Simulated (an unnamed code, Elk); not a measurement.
# Deep levels in ZnNi

```xyz
2
Lattice="2.8891 0.0000 0.0000 0.0000 2.8891 0.0000 0.0000 0.0000 2.8891" Properties=species:S:1:pos:R:3 pbc="T T T"
Zn    1.4446    1.4446    1.4446
Ni    0.0000    0.0000    0.0000
```

Atom numbers follow the list: Zn1, Ni2.

The cell is the one relaxed in the Materials Project (mp-1486), not relaxed further here; entries there can be hypothetical.

Spin polarisation is left out, and whether a magnetic state lies lower isn't shown here.

Theory: DFT, PBE, all-electron APW+lo, Dirac cores, scalar-relativistic bands in Elk 11.2.3 with local patches.

Sampling and basis: a Γ-centred 11×11×11 k mesh, Fermi–Dirac smearing of 0.0272 eV, R·Kmax = 8 on the mean sphere radius, lmax = 10, no spin polarisation; the unnamed code's LAPW agrees with Elk's plain run of this crystal in finding no gap (where the two part, Elk's levels and gaps are left out).

Levels are Kohn–Sham eigenvalues in eV below the Fermi level. Cores are solved by the Dirac equation on point nuclei, without Breit or QED terms; the bands are scalar-relativistic. These are initial-state values: measured binding energies are usually larger (except deep s levels of the heaviest atoms), while splittings and shifts carry over better.

Zn1 (sphere radius 2.17 bohr, 28.57 e inside): 1s 9520.1, 2s 1154.75, 2p1/2 1016.52, 2p3/2 992.64, 3s 125.92
Ni2 (sphere radius 2.17 bohr, 26.78 e inside): 1s 8202.4, 2s 973.30, 2p1/2 847.93, 2p3/2 830.44, 3s 102.89

Task: What are the spin–orbit splittings of the core shells of Ni2?

Result: 2p 17.5 eV.

Wall times with 2 atoms in the input: unnamed code, 21 s on one thread of AMD EPYC 7R43 (Zen 3). Time covers all that its run computed. The unnamed code was a development build.
